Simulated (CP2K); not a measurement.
Runs of CP2K 2026.2 on ScAl. It takes space group Pm-3m (No. 221, cubic). The conventional cell has a = 3.370 Å, b = 3.370 Å, c = 3.370 Å, α = 90.00°, β = 90.00°, γ = 90.00°. Sc (site symmetry m-3m) has 8 Al at 2.92 Å as nearest neighbours. Al (site symmetry m-3m) has 8 Sc at 2.92 Å as nearest neighbours. The cell comes from a database or a generator and needn't be the stable form of this composition.

| potentials or basis | quickstep method | MIXING ALPHA | CUTOFF of the grids | gap on the mesh (eV) | pressure (GPa) |
| --- | --- | --- | --- | --- | --- |
| all electrons (GAPW); pob-DZVP-rev2 basis | GAPW | 0.2 | 500 Ry | none | -0.3 |
| POTENTIAL_UZH Sc GTH-PBE-q11, Al GTH-PBE-q3; ccGRB-D basis | GPW | 0.4 | 450 Ry | none | (a) |
| POTENTIAL_UZH Sc GTH-PBE-q11, Al GTH-PBE-q3; DZVP-MOLOPT-PBE-GTH basis | GPW | 0.4 | 450 Ry | none | 0.5 |
| all electrons (GAPW); pob-TZVP-rev2 basis | GAPW | 0.2 | 500 Ry | none | -6.8 |
| POTENTIAL_UZH Sc GTH-PBE-q11, Al GTH-PBE-q3; TZV2P-MOLOPT-PBE-GTH basis | GPW | 0.4 | 450 Ry | none | 0.5 |

Alike in all rows: task single point; level PBE; no spin polarisation; cell as given; k mesh 8 × 8 × 8; smearing fermi-dirac 0.05 eV.

Task: Estimate the missing entries.

Result: (a) 1.1.

Caveats: the basis of atomic orbitals isn't converged, which shifts pressures, moduli and gaps; all-electron without relativistic terms, which shifts volumes and levels from the 3d row on (some runs).

A gap of «none» marks a metal or a gap under the smearing width.

The runs don't all hold the same shells in valence.

Time and hardware: 5 timed runs behind this (PBE single point; inputs of 2 atoms) took 17 to 76 s of wall time each (median 31 s), on one thread of Arm Neoverse V2. Launch command: `OMP_NUM_THREADS=1 cp2k.psmp -i scal_scf.inp -o scal_scf.out`. The hosts were shared with other jobs.
